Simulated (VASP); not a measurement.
## SrHg: electric field gradients with r2SCAN

Crystal: SrHg.

```
Sr Hg
1.0
     3.96300    0.00000    0.00000
     0.00000    3.96300    0.00000
     0.00000    0.00000    3.96300
Sr Hg
1 1
Cartesian
  1.9815 1.9815 1.9815
  0.0000 0.0000 0.0000
```

The cell comes from a database or a generator and needn't be the stable form of this composition.

| Quantity | Value |
| --- | --- |
| Program | VASP 6.6.1 |
| Task | electric field gradients |
| Functional | r2SCAN |
| Potentials or basis | VASP PAW PBE potentials, release 64 (Sr_sv, Hg) |
| Cutoff | 520 eV |
| k mesh | 9 × 9 × 9 |
| Occupations | fermi-dirac, width 0.05 eV |
| Spin | no spin polarisation |
| Dipole correction | no |
| Further INCAR settings | ALGO = Normal; EDIFF = 1e-08; NBANDS = 18 |

```
Pressure               : 0.2 GPa
Band gap on the k mesh : none (metal or under the smearing width)
```

Levels at points of the mesh, in eV from the Fermi level:
```csv
k point,band 9,band 10,band 11,band 12,band 13,band 14
"(0.00, 0.00, 0.00)",-7.40,-7.15,1.87,1.87,4.30,4.30
```

Electric field gradients, principal values (V/Å²):
| atom | Vxx | Vyy | Vzz |
| --- | --- | --- | --- |
| 1 Sr | 0.000 | 0.000 | 0.000 |
| 2 Hg | 0.000 | 0.000 | 0.000 |

Run time: 2.4 min on 1 thread of Intel(R) Xeon(R) Platinum 8488C (Sapphire Rapids) (shared host), peak memory 0.19 GiB.

Caveat: the PAW data sets were made with another functional, which shifts forces and pressure a little. Spin-orbit coupling is left out, which matters for the levels of Hg.
